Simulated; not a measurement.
## GaAs, space group P6_3mc: a comparison of functionals at one structure, step by step

Program: an electronic-structure code through its Python package.

Notebook, run cell by cell (the value of a cell's last expression is shown):

**Cell 1**
```python
import dft as az
```

**Cell 2**
```python
config = {
    "tolerance": 1e-09,
    "smearing": "Fixed",
    "mesh": (6, 6, 4),
}

gaas = (
    az.Lattice.of([3.99359, 0.0, 0.0], [-1.996795, 3.458551, 0.0], [0.0, 0.0, 6.586109])
    .atom("Ga", [1 / 3, 2 / 3, 0.999984])
    .atom("Ga", [2 / 3, 1 / 3, 0.499984])
    .atom("As", [1 / 3, 2 / 3, 0.374016])
    .atom("As", [2 / 3, 1 / 3, 0.874016])
)
```

**Cell 3**
```python
setup = (
    gaas.calculation()
    .pseudopotentials("paw", paw={"folder": "soft_1"})
    .scf(tolerance=config["tolerance"])
    .occupations(config["smearing"])
    .kpoints(*config["mesh"])
    .band_table()
)
```

**Cell 4**
```python
rows = []
for value in ["lda", "revpbe", "r2scan", "rpbe", "blyp"]:
    rep = setup.functional(value).run(threads=1, backend="cpu").report
    rows.append((value, rep["free_energy_ev"] / len(rep["lattice"]["sites"]), rep["n_iterations"], rep["gap_by_band_count_ev"], rep["n_kpoints"]))
```
Output:
```text
DeckWarning: basis.ecutwfc = 420 eV, auto-derived from the records' recommended cutoffs: set by Ga (normal level)
DeckWarning: soft_1/Ga.paw: the record states the generating functional pbe (its physics header spells it `PBE`), which answers neither for hamiltonian.xc's functional nor for the lda family's — results may be inconsistent (PPs are generated against a specific XC)
DeckWarning: soft_1/As.paw: the record states the generating functional pbe (its physics header spells it `PBE`), which answers neither for hamiltonian.xc's functional nor for the lda family's — results may be inconsistent (PPs are generated against a specific XC)
DeckWarning: basis.ecutwfc = 500 eV, auto-derived from the records' recommended cutoffs: set by Ga (their level for a meta-GGA)
```

**Cell 5**
```python
print("  functional   F/atom (eV)    iterations  gap by band count (eV)      k-points")
for row in rows:
    print(f"{str(row[0]):>12s}  {row[1]:12.5f}  {row[2]:12d}  {row[3]:22.3f}  {row[4]:12d}")
```
Output:
```text
  functional   F/atom (eV)    iterations  gap by band count (eV)      k-points
         lda   -4240.62942            10                   0.242            21
      revpbe   -4323.98616            10                   0.562            21
      r2scan   -4327.86999            10                   0.973            21
        rpbe   -4325.62928            11                   0.595            21
        blyp   -4330.14100            10                   0.309            21
```

Caveats:
- Semilocal gaps usually lie well under measured ones.
- The PAW files read here were made with PBE, not with each functional that runs on them.
- This cell is a computed structure, which may not be the phase found in nature.
- Levels are Kohn-Sham eigenvalues on this mesh, without spin-orbit coupling.
- Warnings are shown shortened and without file and line.
- Total energies of different functionals can't be compared; pressures, moments and gaps at this one structure can.
- Finished in 32 s on 1 thread of Intel(R) Xeon(R) Processor @ 2.30GHz, with other jobs on the host, peak memory 0.65 GiB.
